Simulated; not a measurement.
An input for the program (VO):

File input.yaml:

```yaml
crystal:
  lattice:
    - [0.0, 2.0355, 2.0355]
    - [2.0355, 0.0, 2.0355]
    - [2.0355, 2.0355, 0.0]
  atoms:
    - { symbol: V, position: [0.5, 0.5, 0.5] }
    - { symbol: O, position: [0.0, 0.0, 0.0] }
hamiltonian:
  xc: pbesol
  pseudopotentials: { kind: paw, source: jth }
magnetization:
  spin_polarized: true
kpoints:
  mp_grid: { grid: [11, 11, 11] }
scf:
  occupations: { method: cold, width: 0.1 }
output:
  forces: true
  stress: true
relax:
  f_tol: 0.01
  max_steps: 40
  cell: { stress_tol: 0.05 }
```

Potentials or basis: JTH PAW.

Command:

```console
$ dft run input.yaml --threads 1 --pin off --max-ram 2560MiB --backend cpu --events-out ev --progress --plain --runs-dir out
```

**Question.** How does this run end?

**Answer.** The run stopped without a result. It printed:

Output:

```text
Error: inconsistent input (hamiltonian.pseudopotentials.source, hamiltonian.xc, hamiltonian.pseudopotentials.xc_functional): this build's library has no table of `source: jth` for `kind: paw` and the PBEsol files: it has one for `kind: paw` and the PBE files, or for `kind: paw` and the LDA files. Leave `source` out
```

The PBEsol cell relaxation behind this (2 atoms in its input) lasted 0.01 s of wall time on one thread of Arm Neoverse V2. The host was shared with other jobs. The program was a development build.
